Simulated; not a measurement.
What DFT gives for TiCr₂

```
CELL_PARAMETERS angstrom
5.00668 0.00000 0.00000
-2.50334 4.33591 0.00000
0.00000 0.00000 8.12621
ATOMIC_POSITIONS crystal
Cr 0.83300 0.66600 0.25000
Cr 0.16700 0.83300 0.75000
Cr 0.33400 0.16700 0.25000
Cr 0.16700 0.33400 0.75000
Cr 0.83300 0.16700 0.25000
Cr 0.66600 0.83300 0.75000
Cr 0.00000 0.00000 0.00000
Cr 0.00000 0.00000 0.50000
Ti 0.33330 0.66670 0.06250
Ti 0.66660 0.33330 0.56250
Ti 0.33330 0.66670 0.43750
Ti 0.66670 0.33340 0.93750
```

The numbers come from plane-wave PAW DFT: PBE, no spin polarisation, 420 eV, 8×8×4 Γ-centred k points, fermi-dirac occupations (width 0.1 eV). Nothing was relaxed.

(1) What is the formation energy?

(2) Metal or insulator?

(3) Is the cell too large or too small?

(4) Give the Bader charges.

Origin: a database entry at a rescaled volume. Caveats: no spin polarisation, so a magnetic state may lie lower; atoms or cell far from equilibrium.

Results:

(1) -0.03 eV an atom against the elements' usual phases (free molecules for gases, crystals otherwise, with no correction for O₂ or N₂), too near zero to call. Relaxing would lower it.

(2) It is a metal, with about 8.9 states/eV a cell as the mean within 0.25 eV of the Fermi level, mostly Cr d (67 %) and Ti d (21 %).

(3) The pressure is -14.1 GPa (compression positive), so with the atoms held at these fractions the cell would first shrink.

(4) Bader charges in e: Ti +1.13, Cr -0.56. In the mean Ti gives up most and Cr takes most.

The run behind this (12 atoms in its input) needed 2.9 min of wall time on one thread (processor not recorded). The program was a development build.
